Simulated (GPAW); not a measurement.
ZrSiS in GPAW: convergence with plane-wave cutoff (eV)

ZrSiS:

```xyz
6
Lattice="3.5440 0.0000 0.0000 0.0000 3.5440 0.0000 0.0000 0.0000 8.0550" Properties=species:S:1:pos:R:3 pbc="T T T"
Zr    1.7720    0.0000    5.8600
Zr    0.0000    1.7720    2.1950
S     1.7720    0.0000    3.0448
S     0.0000    1.7720    5.0102
Si    1.7720    1.7720    0.0000
Si    0.0000    0.0000    0.0000
```

```yaml
Program: GPAW 26.7.0
Task: convergence study
Functional: PBE
Potentials_or_basis: GPAW PAW data sets (gpaw-data 1.2.1)
Cutoff: 200 eV
Basis: pw
k_mesh: 5 × 5 × 2
Occupations: fermi-dirac, width 0.05 eV
Spin: no spin polarisation
```

These are the settings of the first run; the series varies plane-wave cutoff (eV), with any setting tied to it.

Hardware: 1 thread of Arm Neoverse V1, with other jobs on the host.

Q: The values tried are 200, 250, 300, 350, 400, 500, 600, 800, 1000, loosest first. From which on does the largest force stay within 0.005 eV/Å of the tightest run that finished?

A: From 250 on.

```
plane-wave cutoff (eV)  energy less the tightest run, at zero smearing (meV/atom)  pressure (GPa)  largest force (eV/Å)  SCF cycles  CPU time (s)  peak memory (GiB)
                   200                                                     133.68           -0.55                 0.311          11           9.4               0.14
                   250                                                      85.01            1.07                 0.300          11            12               0.15
                   300                                                      66.74            1.18                 0.298          11            14               0.16
                   350                                                      46.46            0.99                 0.294          11            16               0.16
                   400                                                      28.26            1.06                 0.293          11            23               0.17
                   500                                                       8.17            1.54                 0.295          11            26               0.19
                   600                                                       2.65            1.77                 0.295          11            38               0.21
                   800                                                       0.56            1.83                 0.296          11            52               0.26
                  1000                                                       0.00            1.85                 0.296          11            73               0.31
```

Against the tightest run, the energy stays within 1 meV/atom from 800 on; the pressure stays within 0.1 GPa from 600 on. The tightest run that finished is the yardstick and may itself not be fully converged.

Caveat, for the tightest run too: the k mesh is coarse (spacing up to 0.39 Å⁻¹), so the values aren't converged.
